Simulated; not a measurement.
Set up this calculation, as the native input.

```yaml
Task: density of states
Functional: PBEsol
Potentials_or_basis: built-in PAW
Cutoff: "420 eV (not typed: the program's choice for these potentials)"
k_mesh: 6 × 6 × 6
Occupations: fermi-dirac, width 0.05 eV
Spin: no spin polarisation
```

The system is TiP.

```
CELL_PARAMETERS angstrom
4.23391 0.00000 0.00000
-2.11696 3.66667 0.00000
0.00000 0.00000 4.87092
ATOMIC_POSITIONS crystal
Ti 0.33333 0.66667 0.25000
Ti 0.66667 0.33333 0.75000
P 0.66667 0.33333 0.25000
P 0.33333 0.66667 0.75000
```

The cell comes from a database or a generator and needn't be the stable form of this composition.

The input as run:

input.yaml

```yaml
crystal:
  lattice:
    - [4.2339101657, 0.0, 0.0]
    - [-2.1169550828, 3.6666737608, 0.0]
    - [0.0, 0.0, 4.870924]
  atoms:
    - { symbol: Ti, position: [0.3333333333, 0.6666666667, 0.25] }
    - { symbol: Ti, position: [0.6666666667, 0.3333333333, 0.75] }
    - { symbol: P, position: [0.6666666667, 0.3333333333, 0.25] }
    - { symbol: P, position: [0.3333333333, 0.6666666667, 0.75] }
hamiltonian:
  xc: pbesol
  pseudopotentials: { kind: paw }
kpoints:
  mp_grid: { grid: [6, 6, 6] }
scf:
  occupations: { method: fermi_dirac, width: 0.05 }
  n_extra_bands: 10
output:
  forces: true
  stress: true
  eigenvalues: true
  dos: { projected: false, de: 0.05, nscf_kmesh: { grid: [9, 9, 9] } }
  write_density: true
  write_potential: true
  elf: true
  volumetric_format: npy
```

Potentials or basis: built-in PAW.

Run with:

```console
$ dft run input.yaml --threads 2 --pin off --max-ram 5632MiB --backend cpu --events-out ev --progress --plain --runs-dir out
```

Results of the run:

```
Pressure                             : -3.6 GPa
Band gap on the k mesh               : none (metal or under the smearing width)
Density of states at the Fermi level : 3.98 states/eV per cell
```

Caveat: the PAW data sets come from PBE, with cores solved anew for the run's functional, which leaves a small shift of forces and pressure; the density of states is complete only up to the lowest level of the last band computed.

Wall time 2.9 s on 2 threads of Intel(R) Xeon(R) Platinum 8375C CPU @ 2.90GHz (Ice Lake), with other jobs on the host, peak memory 0.43 GiB.
